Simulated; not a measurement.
HgTe: an alloy series on one sublattice

HgTe, F-43m, a = 6.511 Å. The program: PBEsol, PAW, 420 eV, Γ-centred 6×6×6 mesh on 12 atoms, Gaussian smearing 0.10 eV; no spin polarisation. Se replaces Te on a share x of its sites in ordered cells of 12 atoms, relaxed within their symmetry; both ends keep this structure. The mixing energy is per mixed site over the two ends.

| x | mixing energy (meV/site) | V (Å³/atom) |
| --- | --- | --- |
| 0.000 | 0.0 | 34.507 |
| 0.167 | 8.4 | 33.490 |
| 0.333 | 11.3 | 32.510 |
| 0.500 | ? | ? |
| 0.833 | 9.1 | 29.731 |
| 1.000 | 0.0 | 28.873 |

Question: Fit the regular-solution form ΔH = Ω x(1 − x), and V = the straight line between the end volumes + b x(1 − x), to the other rows and predict the missing row.

Answer: With w = x(1 − x): x = 0.167, w = 0.1391, ΔH/w = 60, excess volume -0.076; x = 0.333, w = 0.2221, ΔH/w = 51, excess volume -0.121; x = 0.833, w = 0.1391, ΔH/w = 65, excess volume -0.083. Least squares through zero (Σ w·y / Σ w²) gives Ω = 56.16 meV and b = -0.5562 Å³. ΔH/w isn't constant, so Ω is only an average. At face value a random solution would unmix below Ω/2k_B = 330 K. At x = 0.500, w = 0.2500: ΔH = 14.0 meV/site and V = 31.551 Å³/atom (computed 31.562). The run gave 14.7 meV/site, so the fit is 0.7 meV/site too low, within the rms miss on the fitted rows (1.1 meV/site): the form describes this series only roughly.

Mixing energies of a few meV in a metal also hang on the k mesh. Spin–orbit coupling is left out, which can shift energies with elements as heavy as these.

Cost: 6 runs of about 110 core-minutes in all, on Oxide Virtual Turin-like Processor (Zen 5) (shared hosts).